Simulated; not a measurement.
**MgTe: response to strain**

Aim: deform MgTe (equal xx and yy strain of +1 %) and compute stress, forces and field gradients with LAPW, PAW and all-electron datasets made for the crystal.

Program: an electronic-structure code. Level of theory: DFT PBE, scalar-relativistic. These are calculated values, not measurements.

### 1 Starting point

Symmetry: P6_3mc, No. 186, hexagonal system. Conventional cell: a = 4.540 Å, b = 4.540 Å, c = 7.395 Å, α = 90.00°, β = 90.00°, γ = 120.00°. Mg (site symmetry 3m) is surrounded by 4 Te at 2.74 to 2.79 Å. Around Te (site symmetry 3m) lie 4 Mg at 2.74 to 2.79 Å.

As a file:

```
Mg Te
1.0
     4.54000    0.00000    0.00000
    -2.27000    3.93176    0.00000
     0.00000    0.00000    7.39500
Mg Te
2 2
Cartesian
  0.0000 2.6212 0.0000
  2.2700 1.3106 3.6975
  0.0000 2.6212 2.7361
  2.2700 1.3106 6.4336
```

Atoms are numbered in the order of the input: Mg1, Mg2, Te3, Te4.

### 2 The deformed structure

Space group P6_3mc before, P6_3mc after.

### 3 Full-potential LAPW

File input.yaml:

```yaml
crystal:
  lattice:
    - [4.585402041, 0.0, 0.0]
    - [-2.2927010205, 3.971074654, 0.0]
    - [0.0, 0.0, 7.395]
  atoms:
    - { symbol: Mg, position: [0.3333333333, 0.6666666667, 0.0] }
    - { symbol: Mg, position: [0.6666666667, 0.3333333333, 0.5] }
    - { symbol: Te, position: [0.3333333333, 0.6666666667, 0.37] }
    - { symbol: Te, position: [0.6666666667, 0.3333333333, 0.87] }
kpoints:
  mp_grid: { grid: [9, 9, 5] }
  band_path:
    path:
      - [0.0, 0.0, 0.0]
      - [0.5, 0.0, 0.0]
      - [0.3333333333, 0.3333333333, 0.0]
      - [0.0, 0.0, 0.0]
      - [0.0, 0.0, 0.5]
      - [0.5, 0.0, 0.5]
      - [0.3333333333, 0.3333333333, 0.5]
      - [0.0, 0.0, 0.5]
      - [0.5, 0.0, 0.5]
    npoints: 5
scf:
  occupations: { method: fermi_dirac, width: 0.03 }
hamiltonian:
  xc: pbe
  pseudopotentials: { kind: all_electron, lapw: { basis_error: 0.0005 } }
output:
  forces: true
  stress: true
  eigenvalues: true
```

Started as:

```bash
dft run input.yaml --threads 1 --pin off --max-ram 6144MiB --backend cpu --events-out ev --progress --plain --runs-dir out
```

Log (excerpt; [...] marks lines left out):

```text
LAPW: plane waves up to 7.778 Å⁻¹, error target 5.0e-4 eV per atom; small_component_spin mean_spin; Mg in spheres of 1.252 Å, 10 of its electrons in bands, Dirac shells []; Te in spheres of 1.484 Å, 24 of its electrons in bands, Dirac shells []
[...]
Pseudopotentials: kind: all_electron
Pseudopotential: Mg, LAPW, valence charge 10, Koelling and Harmon's equation, gaussian nucleus
Pseudopotential: Te, LAPW, valence charge 24, Koelling and Harmon's equation, gaussian nucleus
Functional definition: PBE
[...]
Crystal: 4 atoms, lattice volume = 134.655 Å³
Basis set: ecut = 230.48036926236477 eV, 1087 PW (Γ), exchange–correlation at level 2
Bands: 41, of which v1, the nominal top of the filled ones, is band 34 counted from 1 (33 counted from 0)
Symmetry: 12 space group operations
Space group: P63mc (ITA 186), of the structure as read, at distance tolerance 5.1e-5 Å
k-points: 36 of 405 (time reversal used)
[...]
SCF iter   1: F=—  HF=-380675.370937 eV  |F-HF|=—  |Δ(HF+E_count)|=         —  Δρ=2.20e-2  dr2=1.41e0  ethr=2.07e-3  ⟨swp⟩=2.0  Hψ=9708  notcnv=0
[...]
the basis was enlarged: its passes take 505.2 KiB over the memory plan, 1 of 1 planned eigensolver slots
[...]
SCF iter   9: F=-380675.007917 eV  HF=-380675.007917 eV  |F-HF|=1.72e-8  |Δ(HF+E_count)|=   4.20e-7  Δρ=2.28e-6  dr2=1.11e-8  ethr=1.64e-10  ⟨swp⟩=3.0  Hψ=4536  notcnv=0
[...]
NSCF: frozen V_eff on 41 k-points
SCF converged after 9 iterations
Free energy (F): -380675.007917 eV
[...]
E sigma→0 (E₀):  -380675.007917 eV
Fermi energy:    6.547192 eV
[...]
--- Forces (eV/Å), atoms counted from 1 ---
  atom   1  Mg     0.00000000    -0.00000000    -0.27950505
  atom   2  Mg     0.00000000     0.00000000    -0.27950505
  atom   3  Te     0.00000000     0.00000000     0.27950980
  atom   4  Te     0.00000000    -0.00000000     0.27950980
[...]
--- Stress (GPa, compression-positive) ---
        0.328338       0.000000       0.000000
        0.000000       0.328338       0.000000
        0.000000       0.000000       2.109441
  P = ⅓ Tr σ = 0.9220 GPa (9.220 kbar)
--- Band table (eV; the first three rows and the last of 36) ---
[...]
```

It took 1.7 min on 1 thread of Arm Neoverse V1, shared host; peak memory 0.46 GiB.

In short: pressure 0.92 GPa; gap 2.46 eV, direct at Γ; largest force 0.280 eV/Å.

### 4 PAW with frozen cores

File input.yaml:

```yaml
crystal:
  lattice:
    - [4.585402041, 0.0, 0.0]
    - [-2.2927010205, 3.971074654, 0.0]
    - [0.0, 0.0, 7.395]
  atoms:
    - { symbol: Mg, position: [0.3333333333, 0.6666666667, 0.0] }
    - { symbol: Mg, position: [0.6666666667, 0.3333333333, 0.5] }
    - { symbol: Te, position: [0.3333333333, 0.6666666667, 0.37] }
    - { symbol: Te, position: [0.6666666667, 0.3333333333, 0.87] }
kpoints:
  mp_grid: { grid: [9, 9, 5] }
scf:
  occupations: { method: fermi_dirac, width: 0.03 }
hamiltonian:
  xc: pbe
  pseudopotentials: { kind: paw }
output:
  forces: true
  stress: true
  eigenvalues: true
  efg: { contact_densities: true }
```

Started as:

```bash
dft run input.yaml --threads 1 --pin off --max-ram 6144MiB --backend cpu --events-out ev --progress --plain --runs-dir out
```

Log:

```text
Te: output.efg is read without spin–orbit coupling, which moves field gradients at and beside such atoms by some per cent and up to a factor of two; PAW files take it under magnetization.noncollinear and magnetization.spin_orbit
Engine: dft
Pseudopotentials: kind: paw
Pseudopotential: Mg, paw, valence charge 10, recommended cutoff 420 eV (normal)
Pseudopotential: Te, paw, valence charge 16, recommended cutoff 420 eV (normal)
[... 1 set-up line as earlier in the session ...]
  parameter kappa = 0.804
  parameter beta = 0.06672455060314922
  exchange = pbe_x(kappa = kappa, mu = beta*pi^2/3)
  correlation = pbe_c(beta = beta)
Crystal: 4 atoms, lattice volume = 134.655 Å³
Basis set: ecut = 420 eV, 2635 PW (Γ), exchange–correlation on 64×64×100 points (8 copies of the dense FFT grid, shifted against one another)
Bands: 32, of which v1, the nominal top of the filled ones, is band 26 counted from 1 (25 counted from 0)
[... 2 set-up lines as earlier in the session ...]
k-points: 36 of 405 (time reversal used)
Non-local potential: Mg, projectors of the file, l = 0: 3, l = 1: 2, l = 2: 1
Non-local potential: Te, projectors of the file, l = 0: 2, l = 1: 2, l = 2: 2, l = 3: 2
PAW form: soft (Blöchl's): semilocal exchange-correlation on the pseudo side does not see the compensation charge
PAW one-centre angular grid: Mg, 110 points (default); XC on 64 Gauss nodes
PAW one-centre angular grid: Te, 590 points (default); XC on 64 Gauss nodes
Initial density: superposition of atomic densities (neutral atoms: chi_scale 0, normalization atom), corrected by the library's trained network
Initial wavefunctions: pseudopotential atomic-orbital guess
Functional: x = pbe(κ = 0.804, μ = 0.2195149727645171), c = pbe(β = 0.06672455060314922)
SCF iter   1: F=—  HF=-17811.028340 eV  |F-HF|=—  |Δ(HF+E_count)|=         —  Δρ=8.13e-4  dr2=1.69e-3  ethr=1.77e-3  ⟨swp⟩=8.4  Hψ=5535  notcnv=0  defer=1
preconditioner: auto → Resta (q_TF=auto, 2.328 Å⁻¹)  ε∞=3.2  [insulator: Δε(μ)=2.455 eV  Ē_g=8.568 eV  σ=0.030 eV  W_gap=1.00  n_scr=34 (ndim 8)  ℏωp=12.8 eV  f_vac=0.109  D(μ)=0.00/eV (n_scr^D=0)  ε∞_Penn≈3.2]
SCF iter   2: F=—  HF=-17811.025748 eV  |F-HF|=—  |Δ(HF+E_count)|=   2.59e-3  Δρ=5.38e-4  dr2=8.59e-4  ethr=3.24e-6  ⟨swp⟩=2.9  Hψ=2522  notcnv=0  defer=25
SCF iter   3: F=—  HF=-17811.025664 eV  |F-HF|=—  |Δ(HF+E_count)|=   8.40e-5  Δρ=2.66e-4  dr2=8.94e-5  ethr=1.65e-6  ⟨swp⟩=3.2  Hψ=2058  notcnv=0  defer=6
automatic band count: iteration 3 solves 31 bands in place of 32: the levels show a gap, and the empty bands left out lie too high to hold charge; the band table lists the bands solved (type scf.n_extra_bands for more)
SCF iter   4: F=—  HF=-17811.025606 eV  |F-HF|=—  |Δ(HF+E_count)|=   5.73e-5  Δρ=1.18e-4  dr2=2.17e-5  ethr=1.72e-7  ⟨swp⟩=2.0  Hψ=1909  notcnv=0  defer=6
SCF iter   5: F=—  HF=-17811.025609 eV  |F-HF|=—  |Δ(HF+E_count)|=   2.45e-6  Δρ=1.89e-5  dr2=8.57e-7  ethr=4.18e-8  ⟨swp⟩=2.0  Hψ=1960  notcnv=0  defer=6
SCF iter   6: F=-17811.025610 eV  HF=-17811.025610 eV  |F-HF|=4.67e-8  |Δ(HF+E_count)|=   1.06e-6  Δρ=3.89e-6  dr2=2.52e-8  ethr=1.92e-10  ⟨swp⟩=6.6  Hψ=5134  notcnv=0
SCF 1 converged in 6 iterations: F = -17811.025610 eV  dr2 = 2.52e-8
SCF converged after 6 iterations
Free energy (F): -17811.025610 eV
Harris-Foulkes:  -17811.025610 eV  (|F-HF|=4.67e-8)
Internal energy: -17811.025610 eV  (E = F + TS)
E sigma→0 (E₀):  -17811.025610 eV
Fermi energy:    5.624302 eV
--- Per-component energies (eV) ---
  E_band       = -1334.995150
  E_kinetic    = 512.865009
  E_local      = -6628.439381  (includes V_loc(G=0)·N_el)
  E_nonlocal   = -428.199339
  E_hartree    = 3155.789959
  E_xc         = -306.554127
  E_vxc        = -283.123050  (∫ρ·V_xc dr)
  E_paw        = -9911.564450  (= ΣΔE_a)
  E_vpaw       = -819.684252  (= ΣTr[D̂ρ^β])
  E_aug_tail   = -0.000370  (compensation charges beyond the density's cutoff)
  E_ewald      = -4204.922912
  E_smearing   = -0.000000  (= −TS)
  E_closure    = -0.000000  (closes the sum)
  Σ components = -17811.025610   (vs F -17811.025610, Δ=0.00e0)
--- Forces (eV/Å), atoms counted from 1 ---
  atom   1  Mg     0.00000000    -0.00000000    -0.27947563
  atom   2  Mg     0.00000000     0.00000000    -0.27947563
  atom   3  Te     0.00000000     0.00000000     0.27945396
  atom   4  Te     0.00000000    -0.00000000     0.27945396
  max |Σ_I F_I| component: 4.33e-5 eV/Å
--- Stress (GPa, compression-positive) ---
        0.326644       0.000000       0.000000
        0.000000       0.326644       0.000000
       -0.000000      -0.000000       2.106532
  P = ⅓ Tr σ = 0.9199 GPa (9.199 kbar)
--- PAW observables at the nuclei: V_zz in 10²¹ V/m², potentials from the cell's mean, atoms counted from 1 ---
  atom   1  Mg V_zz =    -0.353704   η = 0.0000   by run symmetry: allowed
            electrostatic potential = -1099.283962 V   contact ρ = 7798.767348 e/Å³
  atom   2  Mg V_zz =    -0.353704   η = 0.0000   by run symmetry: allowed
            electrostatic potential = -1099.283962 V   contact ρ = 7798.767348 e/Å³
  atom   3  Te V_zz =    -0.161797   η = 0.0000   by run symmetry: allowed
            electrostatic potential = -8643.869015 V   contact ρ = 1468699.128005 e/Å³
  atom   4  Te V_zz =    -0.161797   η = 0.0000   by run symmetry: allowed
            electrostatic potential = -8643.869015 V   contact ρ = 1468699.128005 e/Å³
--- Band table (eV; the first three rows and the last of 36) ---
  k-point 0: bands = ["-70.7527", "-70.7527", "-37.5083", "-37.5083", "-37.5083", "-37.5083", "-37.5049", "-37.5047", "-30.7444", "-30.7441", "-30.7394", "-30.7394", "-30.7392", "-30.7392", "-30.7322", "-30.7322", "-30.7319", "-30.7319", "-5.8718", "-5.2464", "1.0607", "3.8631", "3.8631", "4.3020", "4.3672", "4.3672", "6.8343", "7.3371", "9.6323", "9.6323", "10.1232"]
  k-point 1: bands = ["-70.7527", "-70.7527", "-37.5083", "-37.5083", "-37.5083", "-37.5083", "-37.5048", "-37.5047", "-30.7443", "-30.7441", "-30.7394", "-30.7394", "-30.7392", "-30.7392", "-30.7322", "-30.7322", "-30.7320", "-30.7320", "-5.8206", "-5.3170", "1.2820", "3.7538", "3.9066", "3.9066", "4.3137", "4.3137", "7.3368", "7.4395", "9.6477", "9.6477", "9.9104"]
  k-point 2: bands = ["-70.7527", "-70.7527", "-37.5083", "-37.5083", "-37.5083", "-37.5083", "-37.5048", "-37.5048", "-30.7443", "-30.7442", "-30.7393", "-30.7393", "-30.7393", "-30.7393", "-30.7321", "-30.7321", "-30.7320", "-30.7320", "-5.6797", "-5.4886", "1.8959", "2.7824", "4.0245", "4.0245", "4.1796", "4.1796", "7.7013", "7.8552", "9.7689", "9.7689", "9.9756"]
  k-point 35: bands = ["-70.7526", "-70.7526", "-37.5084", "-37.5084", "-37.5083", "-37.5083", "-37.5048", "-37.5048", "-30.7439", "-30.7439", "-30.7395", "-30.7395", "-30.7393", "-30.7392", "-30.7320", "-30.7319", "-30.7319", "-30.7319", "-5.1298", "-5.1298", "1.4400", "1.4400", "2.3159", "2.6209", "3.6431", "3.6431", "8.3982", "8.3982", "8.9940", "9.9747", "10.8959"]
```

Wall time 17 s (1 thread of Arm Neoverse V1, shared host); peak memory 0.41 GiB.

In short: pressure 0.92 GPa; gap on the k mesh 2.47 eV (an odd mesh misses the zone boundary); largest force 0.279 eV/Å; Vzz Mg1 -0.35 (η = 0.00), Te3 -0.16 (η = 0.00) (10²¹ V/m²).

### 5 Datasets made for this crystal

Changes to input.yaml since step 4:

```diff
@@ -16,3 +16,3 @@
   xc: pbe
-  pseudopotentials: { kind: paw }
+  pseudopotentials: { kind: all_electron, datasets: crystal }
 output:
```

Started as:

```bash
dft run input.yaml --threads 1 --pin off --max-ram 6144MiB --backend cpu --events-out ev --progress --plain --runs-dir out
```

Log:

```text
hamiltonian.pseudopotentials.datasets: crystal makes datasets for this crystal and solves the spheres of its atoms anew in each pass: cutoff 220.0 eV, the density's 880.0 eV; for an error of 0.50 meV an atom under PBE, 2.0 meV for the cell; an energy difference from a run of another recipe may be off by several times the error for the cell, under r2SCAN by more, where some 0.1 meV an atom stays at smaller errors; Mg in spheres of 1.360 Å, 10 of its electrons in bands; Te in spheres of 1.376 Å, 16 of its electrons in bands
Te: output.efg is read without spin–orbit coupling, which moves field gradients at and beside such atoms by some per cent and up to a factor of two; PAW files take it under magnetization.noncollinear and magnetization.spin_orbit
[... 2 set-up lines as earlier in the session ...]
Pseudopotential: Mg, paw, valence charge 10, recommended cutoff 220 eV (normal), Koelling and Harmon's equation, gaussian nucleus
Pseudopotential: Te, paw, valence charge 16, recommended cutoff 220 eV (normal), Koelling and Harmon's equation, gaussian nucleus
[... 5 set-up lines as earlier in the session ...]
Crystal: 4 atoms, lattice volume = 134.655 Å³
Basis set: ecut = 220 eV, 989 PW (Γ), exchange–correlation on 48×48×72 points (8 copies of the dense FFT grid, shifted against one another)
Bands: 32, of which v1, the nominal top of the filled ones, is band 26 counted from 1 (25 counted from 0)
[... 2 set-up lines as earlier in the session ...]
k-points: 36 of 405 (time reversal used)
Non-local potential: Mg, projectors of the file, l = 0: 3, l = 1: 3
Non-local potential: Te, projectors of the file, l = 0: 1, l = 1: 1, l = 2: 2
[... 1 set-up line as earlier in the session ...]
PAW one-centre angular grid: Mg, 110 points (default); XC on its mesh's 2011 points in the sphere
PAW one-centre angular grid: Te, 590 points (default); XC on its mesh's 1857 points in the sphere
Initial density: superposition of atomic densities (neutral atoms: chi_scale 0, normalization atom)
[... 2 set-up lines as earlier in the session ...]
iter 1 solved again at ethr=2.96e-3 eV; its pass at ethr=1.00e-1 eV (dr2=1.54e0 eV) is discarded
SCF iter   1: F=—  HF=-380675.312269 eV  |F-HF|=—  |Δ(HF+E_count)|=         —  Δρ=2.45e-2  dr2=1.49e0  ethr=2.96e-3  ⟨swp⟩=4.1  Hψ=6331  notcnv=0
preconditioner: auto → Resta (q_TF=auto, 2.328 Å⁻¹)  ε∞=3.1  [insulator: Δε(μ)=2.710 eV  Ē_g=8.880 eV  σ=0.030 eV  W_gap=1.00  n_scr=34 (ndim 8)  ℏωp=12.8 eV  f_vac=0.049  D(μ)=0.00/eV (n_scr^D=0)  ε∞_Penn≈3.1]
SCF iter   2: F=—  HF=-380675.019276 eV  |F-HF|=—  |Δ(HF+E_count)|=   2.93e-1  Δρ=1.33e-2  dr2=3.74e-1  ethr=2.87e-3  ⟨swp⟩=3.1  Hψ=2602  notcnv=0  defer=1
iter 3 solved again at ethr=4.08e-5 eV; its pass at ethr=7.19e-4 eV (dr2=2.12e-2 eV) is discarded
SCF iter   3: F=—  HF=-380674.997207 eV  |F-HF|=—  |Δ(HF+E_count)|=   2.21e-2  Δρ=3.76e-3  dr2=2.02e-2  ethr=4.08e-5  ⟨swp⟩=3.8  Hψ=5930  notcnv=0  defer=7
SCF iter   4: F=—  HF=-380675.004415 eV  |F-HF|=—  |Δ(HF+E_count)|=   7.21e-3  Δρ=1.74e-3  dr2=4.38e-3  ethr=3.89e-5  ⟨swp⟩=2.9  Hψ=2348  notcnv=0  defer=8
SCF iter   5: F=—  HF=-380675.008376 eV  |F-HF|=—  |Δ(HF+E_count)|=   3.96e-3  Δρ=2.42e-4  dr2=1.23e-4  ethr=8.42e-6  ⟨swp⟩=3.8  Hψ=2784  notcnv=0  defer=2
SCF iter   6: F=—  HF=-380675.008705 eV  |F-HF|=—  |Δ(HF+E_count)|=   3.28e-4  Δρ=8.51e-5  dr2=1.96e-5  ethr=2.36e-7  ⟨swp⟩=3.1  Hψ=2767  notcnv=0  defer=2
SCF iter   7: F=—  HF=-380675.008746 eV  |F-HF|=—  |Δ(HF+E_count)|=   4.10e-5  Δρ=3.07e-5  dr2=2.21e-6  ethr=3.77e-8  ⟨swp⟩=3.2  Hψ=2602  notcnv=0  defer=3
SCF iter   8: F=—  HF=-380675.008753 eV  |F-HF|=—  |Δ(HF+E_count)|=   6.62e-6  Δρ=1.16e-5  dr2=3.66e-7  ethr=4.24e-9  ⟨swp⟩=3.2  Hψ=2691  notcnv=0  defer=3
SCF iter   9: F=-380675.008753 eV  HF=-380675.008753 eV  |F-HF|=2.93e-8  |Δ(HF+E_count)|=   6.19e-7  Δρ=2.63e-6  dr2=2.01e-8  ethr=7.04e-10  ⟨swp⟩=3.6  Hψ=2701  notcnv=0  defer=1
SCF 1 converged in 9 iterations: F = -380675.008755 eV  dr2 = 2.01e-8
  Residual-converged pass: ⟨swp⟩=3.9  Hψ=3059  notcnv=0  max |occ|·‖R‖ = 6.5e-6 eV (tolerance 6.7e-6 eV)  dr2=2.24e-8  dr2_onsite=2.75e-9  max |Δocc| = 0.0e0
SCF converged after 9 iterations
Free energy (F): -380675.008755 eV
Harris-Foulkes:  -380675.008755 eV  (|F-HF|=2.93e-8)
Internal energy: -380675.008755 eV  (E = F + TS)
E sigma→0 (E₀):  -380675.008755 eV
Past the cutoff: the bands carry plane waves up to 1.75 times it, of which those up to 1.5 times it add -0.000328 eV an atom, each by itself; the spheres take 0.000743 eV an atom off the energy for waves past 1.75 times it
By the cutoff:   a pressure is off by up to 0.008 GPa (1.2 times the spheres' own share and the shells' term, over an atom's volume, and 0.004 GPa: a bound that held against runs at twice the plane waves)
Past the cutoffs: a stress includes 0.0026 GPa for waves and charges beyond them, in addition to the slope of what the spheres take
In the spheres:  the bands' charges fall short by 1.4e-6 e at most (sound up to 1e-3)
Fermi energy:    6.547130 eV
--- Per-component energies (eV) ---
  The terms above E_closure are by the made datasets' own strengths, without shells solved beside the bands.
--- Forces (eV/Å), atoms counted from 1 ---
  atom   1  Mg     0.00000000    -0.00000000    -0.27947428
  atom   2  Mg    -0.00000000     0.00000000    -0.27947428
  atom   3  Te     0.00000000    -0.00000000     0.27945556
  atom   4  Te     0.00000000     0.00000000     0.27945556
  max |Σ_I F_I| component: 3.75e-5 eV/Å
--- Stress (GPa, compression-positive) ---
        0.327274       0.000000       0.000000
        0.000000       0.327274       0.000000
        0.000000       0.000000       2.107990
  P = ⅓ Tr σ = 0.9208 GPa (9.208 kbar)
--- PAW observables at the nuclei: V_zz in 10²¹ V/m², potentials from the cell's mean, atoms counted from 1 ---
  atom   1  Mg V_zz =    -0.371855   η = 0.0000   by run symmetry: allowed
            electrostatic potential = -1099.274136 V   contact ρ = 7803.152832 e/Å³
  atom   2  Mg V_zz =    -0.371855   η = 0.0000   by run symmetry: allowed
            electrostatic potential = -1099.274136 V   contact ρ = 7803.152832 e/Å³
  atom   3  Te V_zz =    -0.162565   η = 0.0000   by run symmetry: allowed
            electrostatic potential = -8643.851316 V   contact ρ = 1468540.329075 e/Å³
  atom   4  Te V_zz =    -0.162565   η = 0.0000   by run symmetry: allowed
            electrostatic potential = -8643.851316 V   contact ρ = 1468540.329075 e/Å³
--- Band table (eV; the first three rows and the last of 36) ---
  k-point 0: bands = ["-69.8275", "-69.8275", "-36.5848", "-36.5848", "-36.5847", "-36.5847", "-36.5816", "-36.5815", "-29.8184", "-29.8181", "-29.8137", "-29.8137", "-29.8135", "-29.8135", "-29.8065", "-29.8065", "-29.8062", "-29.8062", "-4.9469", "-4.3219", "1.9846", "4.7877", "4.7877", "5.2271", "5.2922", "5.2922", "7.7550", "8.2588", "10.5545"]
  k-point 1: bands = ["-69.8275", "-69.8275", "-36.5847", "-36.5847", "-36.5847", "-36.5847", "-36.5816", "-36.5815", "-29.8184", "-29.8182", "-29.8137", "-29.8137", "-29.8135", "-29.8135", "-29.8065", "-29.8065", "-29.8062", "-29.8062", "-4.8957", "-4.3924", "2.2059", "4.6782", "4.8312", "4.8312", "5.2386", "5.2386", "8.2581", "8.3612", "10.5701"]
  k-point 2: bands = ["-69.8275", "-69.8275", "-36.5847", "-36.5847", "-36.5847", "-36.5847", "-36.5816", "-36.5816", "-29.8183", "-29.8183", "-29.8136", "-29.8136", "-29.8136", "-29.8136", "-29.8064", "-29.8064", "-29.8063", "-29.8063", "-4.7549", "-4.5640", "2.8198", "3.7064", "4.9492", "4.9492", "5.1044", "5.1044", "8.6229", "8.7767", "10.6916"]
  k-point 35: bands = ["-69.8275", "-69.8275", "-36.5848", "-36.5848", "-36.5848", "-36.5848", "-36.5815", "-36.5815", "-29.8180", "-29.8180", "-29.8138", "-29.8138", "-29.8136", "-29.8135", "-29.8062", "-29.8062", "-29.8062", "-29.8062", "-4.2054", "-4.2054", "2.3636", "2.3636", "3.2403", "3.5453", "4.5675", "4.5675", "9.3209", "9.3209", "9.9181"]
```

It took 41 s on 1 thread of Arm Neoverse V1, shared host; peak memory 0.74 GiB.

Read from it: pressure 0.92 GPa; gap on the k mesh 2.46 eV (an odd mesh misses the zone boundary); largest force 0.279 eV/Å; Vzz Mg1 -0.37 (η = 0.00), Te3 -0.16 (η = 0.00) (10²¹ V/m²).

### 6 Side by side

Stress (GPa, compression positive):

```tsv
method	xx	yy	zz	yz	xz	xy
LAPW	0.33	0.33	2.11	0.00	0.00	0.00
PAW	0.33	0.33	2.11	0.00	0.00	0.00
crystal datasets	0.33	0.33	2.11	0.00	0.00	0.00
```

Forces (eV/Å):

```tsv
atom	LAPW x	LAPW y	LAPW z	PAW x	PAW y	PAW z	crystal datasets x	crystal datasets y	crystal datasets z
Mg1	0.000	0.000	-0.280	0.000	0.000	-0.279	0.000	0.000	-0.279
Mg2	0.000	0.000	-0.280	0.000	0.000	-0.279	0.000	0.000	-0.279
Te3	0.000	0.000	0.280	0.000	0.000	0.279	0.000	0.000	0.279
Te4	0.000	0.000	0.280	0.000	0.000	0.279	0.000	0.000	0.279
```

| method | pressure (GPa) | gap on the k mesh (eV) | largest force (eV/Å) | Vzz Mg1 (10²¹ V/m²) | Vzz Te3 (10²¹ V/m²) | SCF cycles, all passes |
| --- | --- | --- | --- | --- | --- | --- |
| LAPW | 0.92 | 2.46 | 0.280 | – | – | 9 |
| PAW | 0.92 | 2.47 | 0.279 | -0.35 | -0.16 | 6 |
| crystal datasets | 0.92 | 2.46 | 0.279 | -0.37 | -0.16 | 9 |

### 7 Summary of results

| quantity | value |
| --- | --- |
| pressure | LAPW 0.92, PAW 0.92, crystal datasets 0.92 GPa |
| largest shear or deviatoric stress (LAPW) | 1.19 GPa |

**Reading.** The largest part of the stress beyond the pressure is 1.19 GPa in size, in the zz component; the atoms are carried along and not relaxed. No run of the undeformed cell stands beside it, so the pressure holds what the given cell had before the change. PAW: stress within 0.01 GPa of LAPW, forces within 1 meV/Å. Crystal datasets: stress within 0.01 GPa of LAPW, forces within 1 meV/Å. Spin-orbit coupling is left out, though the cell holds Te; in elements this heavy it can shift bands and gaps by tenths of an eV.

The gaps are Kohn-Sham values of a semilocal functional, not quasiparticle or optical gaps. Such gaps usually fall short of the measured ones; spin-orbit coupling, left out here, narrows gaps with Te, so the two errors partly cancel.
